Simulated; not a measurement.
Crystal: CdAu.

```
Au Cd
1.0
     3.32000    0.00000    0.00000
     0.00000    3.32000    0.00000
     0.00000    0.00000    3.32000
Au Cd
1 1
Direct
  0.00000 0.00000 0.00000
  0.50000 0.50000 0.50000
```

```yaml
Program: an electronic-structure code
Task: single point
Functional: PBE
Potentials_or_basis: built-in PAW
Cutoff: "420 eV (not typed: the program's choice for these potentials)"
k_mesh: 8 × 8 × 8
Occupations: fermi-dirac, width 0.05 eV
Spin: no spin polarisation
```

On this cell: pressure 6.7 GPa; largest force zero by symmetry; band gap on the k mesh none (metal or under the smearing width).

The same run follows on a disturbed copy (atoms moved at random, drawn with an rms of 0.05 Å):

```xyz
2
Lattice="3.3200 0.0000 0.0000 0.0000 3.3200 0.0000 0.0000 0.0000 3.3200" Properties=species:S:1:pos:R:3 pbc="T T T"
Au    0.0511   -0.0115    0.0026
Cd    1.7141    1.7098    1.6586
```

What does the disturbed cell give?

The energy (extrapolated to zero smearing) moves by +4.2 meV/atom; pressure 6.9 GPa; largest force 0.272 eV/Å; band gap on the k mesh none (metal or under the smearing width).

Forces on the atoms (eV/Å):
```
Au   0.013  0.271 -0.018
Cd  -0.013 -0.271  0.018
```

Stress tensor (GPa, compression positive):
```
 6.94  0.02  0.00
 0.02  6.78 -0.02
 0.00 -0.02  6.94
```

Cost: of two timed runs behind this (PBE single point; inputs of 2 atoms), the shorter needed 0.97 s of wall time and the longer 12 s, on 2 threads of Arm Neoverse V1. Launch command: `dft run input.yaml --threads 2 --pin off --max-ram 5120MiB --backend cpu --events-out ev --progress --plain --runs-dir out`. The hosts were shared with other jobs. The program was a development build.
